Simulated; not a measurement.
**TaF$_{3}$: levels along high-symmetry lines**

```
Ta F
1.0
     3.90120    0.00000    0.00000
     0.00000    3.90120    0.00000
     0.00000    0.00000    3.90120
Ta F
1 3
Cartesian
  0.0000 0.0000 0.0000
  1.9506 0.0000 0.0000
  0.0000 1.9506 0.0000
  0.0000 0.0000 1.9506
```

Atoms are numbered in the order listed.

Conventional cell: a = 3.901 Å, b = 3.901 Å, c = 3.901 Å, α = 90.00°, β = 90.00°, γ = 90.00°. Ta (atom 1) has 6 F at 1.95 Å as nearest neighbours. Around F (atom 2) lie 2 Ta at 1.95 Å.

The cell comes from COD entry 2311073, which wasn't checked; take it as a given geometry.

No spin–orbit coupling, which matters for the heavy atoms here.

Theory: DFT, LDA, all-electron LAPW, scalar-relativistic.

Sampling and basis: a Γ-centred 7×7×7 k mesh, Fermi–Dirac smearing of 0.03 eV, basis error target 1 meV/atom, no spin polarisation.

Points in fractions of the reciprocal vectors of this cell: Γ (0, 0, 0), X (0, 0.5, 0), M (0.5, 0.5, 0), R (0.5, 0.5, 0.5). The path runs Γ–X–M–Γ–R–X–R–M. Energies are in eV from the Fermi level; (×n) counts levels within 4 meV of each other, which need not be degenerate by symmetry.

Q: List the levels at M between -14 and 6 eV.

A: -12.61, -12.60, -11.33, -9.91 (×2), -9.59, -9.50 (×2), -8.45, 0.49 (×2), 1.50, 3.29, 4.67, 4.93 (×2).

Q: List the levels at X between -14 and 6 eV.

A: -12.62, -9.94 (×2), -9.83 (×2), -9.81, -9.25, -9.06 (×2), -1.17, 0.38 (×2), 2.17, 2.20, 2.72.

Q: List the levels at R between -14 and 6 eV.

A: -12.60 (×2), -12.57, -11.27 (×3), -8.44 (×3), 1.81 (×3), 3.43.

Q: What is the band gap?

A: none: bands cross the Fermi level, a metal.

The run behind this (4 atoms in its input) took 25 s on one thread of AMD EPYC 9R45 (Zen 5), with a peak memory of 0.53 GiB. Launch command: `dft run input.yaml --threads 1 --pin off --max-ram 4096MiB --backend cpu --events-out ev --progress --plain --runs-dir out`. The host was shared with other jobs. The program was a development build.
